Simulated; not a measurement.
Turning moments in GdCo$_{5}$

We look at GdCo$_{5}$: a measured crystal structure (space group P6/mmm), with 6 atoms per cell. Source: COD entry 1524812; it may be a high-temperature, high-pressure or metastable form.

```
Co Gd
1.0
     4.96000    0.00000    0.00000
    -2.48000    4.29549    0.00000
     0.00000    0.00000    3.98900
Co Gd
5 1
Direct
  0.50000 0.00000 0.50000
  0.50000 0.50000 0.50000
  0.00000 0.50000 0.50000
  0.33333 0.66667 0.00000
  0.66667 0.33333 0.00000
  0.00000 0.00000 0.00000
```

Numbers behind element symbols give the atom's place in this list.

Computed with DFT, PBE, PAW, plane waves, scalar-relativistic.

```json
{
  "Plane-wave cutoff": "420 eV",
  "k-point mesh": "3×3×4 (Γ-centred)",
  "Occupations": "Gaussian smearing, 0.05 eV"
}
```

Site moments are integrals over atomic spheres and don't add up to the total.

The mesh is too coarse to rank close states of a metal with certainty: differences of some tens of meV/atom may change, at times in sign.

Spins are non-collinear (multicollinear form of the functional); moments are vectors (x, y, z) in μB. Without spin–orbit coupling a common rotation of all moments costs nothing, so only their relative directions matter.

A converged state need not be the lowest one of the cell; “lowest” counts the 11 runs made.

The run was started with:
```sh
dft run input.yaml --threads 4 --pin off --max-ram 9216MiB --backend cpu --events-out ev --progress --plain --runs-dir out
```

Machine: 4 threads of Arm Neoverse V2 (shared host).

A converged run took 13 to 150 s.

Starts tried: parallel moments along z; opposed moments +++--+ along z; flat spiral with wave vector (0 1 0) of the cell; flat spiral with wave vector (1 0 0) of the cell; moments in random directions; moments +++--+ canted by 10 degrees; opposed moments +++++- along z; opposed moments +--+++ along z; parallel moments fanned out by 50 degrees; moments in random directions, preconditioner LDOS.

Which state comes out lowest, and is it collinear?

Collinear: Co1 (0.50, 0.00, -1.46), Co2 (0.50, 0.00, -1.46), Co3 (0.50, 0.00, -1.46), Co4 (0.48, 0.00, -1.40), Co5 (0.48, 0.00, -1.40), Gd6 (-2.33, 0.00, 6.76) μB (one large moment, small ones opposed), no gap. It was reached from: moments +++--+ canted by 10 degrees; opposed moments +++++- along z; opposed moments +++--+ along z; flat spiral with wave vector (0 1 0) of the cell; parallel moments fanned out by 50 degrees; flat spiral with wave vector (1 0 0) of the cell; moments in random directions, preconditioner LDOS; moments in random directions.

And the run that starts with all moments parallel?

30.8 meV/atom above the lowest: Co1 (0.00, 0.00, 1.50), Co2 (0.00, 0.00, 1.50), Co3 (0.00, 0.00, 1.50), Co4 (0.00, 0.00, 1.47), Co5 (0.00, 0.00, 1.47), Gd6 (0.00, 0.00, 6.74) μB (all parallel), no gap.
